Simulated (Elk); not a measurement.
**Mn L2,3-edge absorption of MnPd**

```
CELL_PARAMETERS angstrom
3.00107 0.00000 0.00000
0.00000 3.00107 0.00000
0.00000 0.00000 3.34348
ATOMIC_POSITIONS crystal
Mn 0.00000 0.00000 0.00000
Pd 0.50000 0.50000 0.50000
```

Atom numbers follow the list: Mn1, Pd2.

The conventional cell has a = 3.001 Å, b = 3.001 Å, c = 3.343 Å, α = 90.00°, β = 90.00°, γ = 90.00°. Mn (atom 1) is surrounded by 8 Pd at 2.70 Å and 4 Mn at 3.00 Å. Around Pd (atom 2) lie 8 Mn at 2.70 Å and 4 Pd at 3.00 Å.

Structure from Materials Project entry mp-238 (possibly hypothetical), not relaxed further.

Runs of this kind can end on a higher state of the open shell or of the magnetic order, so this needn't be the ground state of the method.

Level of theory: Elk 11.2.3 with local patches, DFT, PBE, all-electron APW+lo, Dirac cores, scalar-relativistic bands with second-variational spin-orbit coupling.

Sampling and basis: a Γ-centred 10×10×9 k mesh, Fermi–Dirac smearing of 0.272 eV, R·Kmax = 8 on the mean sphere radius, lmax = 10, spin-polarised from start moments Mn1 up, magnetisation along z, ending with a spin moment of 4.28 μB in the cell; no run of a second program bears this one out, and levels, gaps and moments can depend on Elk's basis and start; second-variational spin–orbit splittings of p shells run somewhat low.

The Mn 2p shell is put among the bands by a local orbital, and Im ε is summed over dipole transitions between independent particles: no core hole and no many-body shifts, Lorentzian width 0.27 eV, then smoothed by a Gaussian of σ = 0.45 eV. The mean is that of the xx, yy and zz components. Energies count from the threshold (the core level to the lowest empty state), 619 eV on the Kohn–Sham scale; measured edges lie higher. Transitions from the deeper spin–orbit partner start 10.8 eV higher, and overlap the range shown. Heights depend on the basis, and the smearing of the occupations adds weight just under the threshold. Peak positions grow less certain, by 1 to 2 eV, past some 12 eV over an onset, and fine ripples come from the finite k mesh.

Intensity scaled to 100 at the maximum of the mean:

| E − threshold (eV) | mean | E ∥ x | E ∥ y | E ∥ z |
| --- | --- | --- | --- | --- |
| -1.5 | 3 | 3 | 3 | 3 |
| -0.7 | 8 | 8 | 8 | 8 |
| 0.1 | 24 | 25 | 25 | 23 |
| 0.9 | 61 | 63 | 63 | 58 |
| 1.7 | 95 | 94 | 94 | 98 |
| 2.5 | 92 | 91 | 91 | 96 |
| 3.2 | 56 | 56 | 56 | 56 |
| 4.0 | 30 | 30 | 30 | 30 |
| 4.8 | 18 | 19 | 19 | 18 |
| 5.6 | 13 | 13 | 13 | 13 |
| 6.4 | 11 | 11 | 11 | 11 |
| 7.2 | 13 | 13 | 13 | 14 |
| 7.9 | 15 | 15 | 15 | 15 |
| 8.7 | 15 | 15 | 15 | 14 |
| 9.5 | 15 | 15 | 15 | 14 |
| 10.3 | 17 | 17 | 17 | 17 |
| 11.1 | 27 | 28 | 28 | 25 |
| 11.9 | 44 | 45 | 45 | 41 |
| 12.7 | 51 | 50 | 50 | 52 |
| 13.4 | 42 | 42 | 42 | 43 |
| 14.2 | 27 | 27 | 27 | 28 |
| 15.0 | 20 | 20 | 20 | 21 |
| 15.8 | 17 | 17 | 17 | 16 |
| 16.6 | 16 | 16 | 16 | 15 |
| 17.4 | 14 | 14 | 14 | 14 |

Problem. List the distinct peaks of the mean spectrum (prominence of 5 units or more within this range), on the full energy grid.

Solution. 2.0 eV (100), 12.7 eV (51).

The Elk run behind this (2 atoms in its input) took 10 min on one thread (processor not recorded).
